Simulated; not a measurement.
The calculation used DFT PBE, scalar-relativistic, plane waves, PAW. All cells share a 420 eV cutoff and Γ-centred k meshes spaced at most about 0.3 Å⁻¹ (about 0.25 or finer for metals, 2π included). No spin polarisation.

These are static total energies at zero pressure.

Two relaxed structures of Ca3Pd:

A.

```cif
data_structure
_symmetry_space_group_name_H-M 'P6_3/mmc'
_symmetry_Int_Tables_number 194
_cell_length_a 7.1569
_cell_length_b 7.1569
_cell_length_c 5.2822
_cell_angle_alpha 90.000
_cell_angle_beta 90.000
_cell_angle_gamma 120.000
_cell_volume 234.32
loop_
_atom_site_label
_atom_site_type_symbol
_atom_site_symmetry_multiplicity
_atom_site_Wyckoff_symbol
_atom_site_fract_x
_atom_site_fract_y
_atom_site_fract_z
_atom_site_occupancy
Ca1 Ca 6 h 0.17735 0.35470 0.25000 1
Pd1 Pd 2 d 0.33333 0.66667 0.75000 1
```

B.

```cif
data_structure
_symmetry_space_group_name_H-M 'Pnma'
_symmetry_Int_Tables_number 62
_cell_length_a 7.7741
_cell_length_b 9.7541
_cell_length_c 6.6539
_cell_angle_alpha 90.000
_cell_angle_beta 90.000
_cell_angle_gamma 90.000
_cell_volume 504.56
loop_
_atom_site_label
_atom_site_type_symbol
_atom_site_symmetry_multiplicity
_atom_site_Wyckoff_symbol
_atom_site_fract_x
_atom_site_fract_y
_atom_site_fract_z
_atom_site_occupancy
Ca1 Ca 8 d 0.67131 0.06562 0.33747 1
Ca2 Ca 4 c 0.54032 0.25000 0.85811 1
Pd1 Pd 4 c 0.87747 0.25000 0.04769 1
```

Question: Which is lower in energy, and by how much?

Answer: B is lower, by 230 meV/atom. A has the Ni3Sn (D0_19) type, space group P6_3/mmc (No. 194), 29.3 Å³/atom and no gap on its mesh; B has space group Pnma (No. 62), 31.5 Å³/atom and no gap. Counting all near atoms (those within 1.25 times the shortest distance at each site; a plus sign parts nearer from farther groups; a slash parts the counts of unlike sites), A has Ca 12, Pd 12 and B has Ca 2/2+4, Pd 6+2. The lower one is the more open, so pressure narrows the difference. In A, Ca has 2 Pd at 3.27 Å, 6 Ca at 3.35–3.44 Å, 2 Pd at 3.58 Å and 2 Ca at 3.81 Å; Pd has 6 Ca at 3.27 Å and 6 Ca at 3.58 Å. In B, around Ca on a site of symmetry 1 lie 2 Pd at 3.01–3.09 Å, 1 Pd at 3.40 Å and 9 Ca at 3.60–4.03 Å; around Ca on a site of symmetry m lie 2 Pd at 2.91–2.98 Å and 10 Ca at 3.73–4.03 Å; Pd is surrounded by 6 Ca at 2.91–3.09 Å and 2 Ca at 3.40 Å. Origin: A, invented; B, reached from a Materials Project cell.

Cells relaxed within their symmetry can be saddle points.
